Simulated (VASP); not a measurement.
InAs in VASP: convergence with ENAUG

Input of the first run (ENAUG 300); the others differ in this setting and in those tied to it:

The input INCAR:

```
SYSTEM = InAs
PREC = Medium ; ENCUT = 520
EDIFF = 1E-7 ; ISMEAR = 0
SIGMA = 0.02 ; LREAL = .FALSE.
LASPH = .TRUE. ; NELM = 100
ALGO = Normal ; ISIF = 2
LWAVE = .FALSE. ; LCHARG = .FALSE.
GGA = PS ; NBANDS = 16
ENAUG = 300
```

KPOINTS

```
Automatic mesh
0
G
  6 6 6
  0 0 0
```

Contents of POSCAR:

```
InAs
1.0
    0.0000000000      3.0180000000      3.0180000000
    3.0180000000      0.0000000000      3.0180000000
    3.0180000000      3.0180000000      0.0000000000
In As
1 1
Direct
    0.0015880000     -0.0003590000      0.0009890000
    0.7473860000      0.7520600000      0.7494470000
```

Potentials or basis: VASP PAW PBE potentials, release 64 (In_d, As).

Command:

```bash
$ cat potpaw_PBE.64/In_d/POTCAR potpaw_PBE.64/As/POTCAR > POTCAR
$ mpirun -np 1 vasp_std > vasp.out
```

The cell isn't the ideal one: atoms moved at random, drawn with an rms of 0.02 Å.

Hardware: 1 thread of Intel(R) Xeon(R) Platinum 8175M CPU @ 2.50GHz (Skylake/Cascade Lake), with other jobs on the host.

```
ENAUG  energy less the tightest run, at zero smearing (meV/atom)  pressure (GPa)  largest force (eV/Å)  SCF cycles  CPU time (s)  peak memory (GiB)
  300                                                      -0.98            1.73                 0.136          13            58               0.19
  400                                                       0.11            1.70                 0.130          13            73               0.19
  500                                                       0.04            1.67                 0.130          13            64                0.2
  700                                                      -0.09            1.67                 0.132          13            64                0.2
  900                                                       0.00            1.67                 0.131          13            59               0.21
 1200                                                       0.01            1.68                 0.131          13            60               0.21
 1600                                                       0.00            1.68                 0.132          13            73               0.23
```

Against the tightest run, the energy stays within 1 meV/atom from 300 on; the pressure stays within 0.1 GPa from 300 on; the largest force stays within 0.005 eV/Å from 300 on. The tightest run that finished is the yardstick and may itself not be fully converged.

Caveat, for the tightest run too: the PAW data sets were made with another functional, which shifts forces and pressure a little.
